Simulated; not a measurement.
# Band structure of Te2Au

```
CELL_PARAMETERS angstrom
3.62209 -2.10455 0.00000
3.62209 2.10455 0.00000
-0.01077 0.00000 5.19449
ATOMIC_POSITIONS crystal
Te 0.31867 0.31867 0.28912
Te 0.68133 0.68133 0.71088
Au 0.00000 0.00000 0.00000
```

Atom numbers follow the list: Te1, Te2, Au3.

Structure from Materials Project entry mp-567525 (possibly hypothetical), not relaxed further.

Spin–orbit coupling is left out, though it moves levels of the heavy atoms by tenths of an eV or more.

These are results of DFT, LDA, all-electron LAPW, scalar-relativistic, not measurements.

Numerical set-up: a Γ-centred 10×10×7 k mesh, Fermi–Dirac smearing of 0.03 eV, basis error target 0.5 meV/atom, no spin polarisation.

Points in fractions of the reciprocal vectors of this cell: Γ (0, 0, 0), C (-0.334, 0.334, 0), C2 (-0.666, -0.334, 0), Y2 (-0.5, -0.5, 0), M2 (-0.5, -0.5, 0.5), D (-0.666, -0.334, 0.5), D2 (-0.334, 0.334, 0.5), A (0, 0, 0.5). The path joins them by straight lines in the order Γ–C–C2–Y2–Γ–M2–D–D2–A; legs that retrace an earlier one aren't tabulated. Energies are in eV from the Fermi level.

Q: Is there a gap?

A: none: with an odd electron count and no spin polarisation the bands can't all be full, a metal in this set-up (spin order or a larger cell could open a gap).

Q: List the levels between -5 and 5 eV at the symmetry points.

A: 
Γ: -4.44, -4.43, -3.62, -0.78, -0.63, -0.01, 0.06, 1.00, 2.72, 3.24
C: -4.64, -4.59, -4.28, -2.14, -1.47, -1.45, -1.20, -1.06, 1.53
C2: -4.64, -4.59, -4.28, -2.14, -1.47, -1.45, -1.20, -1.06, 1.53
Y2: -4.79, -4.29, -4.27, -3.68, -3.62, -3.37, -2.50, -0.53, 1.74, 3.53, 4.18
M2: -4.92, -4.30, -4.28, -4.04, -1.59, -1.08, -0.99, 0.08, 4.07, 5.00
D: -4.60, -4.54, -4.26, -4.10, -3.51, -3.45, 2.09, 2.19, 4.84
D2: -4.60, -4.54, -4.26, -4.10, -3.51, -3.45, 2.09, 2.19, 4.84
A: -4.78, -4.46, -4.44, -2.23, -2.13, -1.63, -1.35, 1.26, 1.33, 3.99, 4.52, 4.83, 4.87

Run time: the run behind this (3 atoms in its input) needed 2.2 min (wall time) on one thread (processor not recorded). The program was a development build.
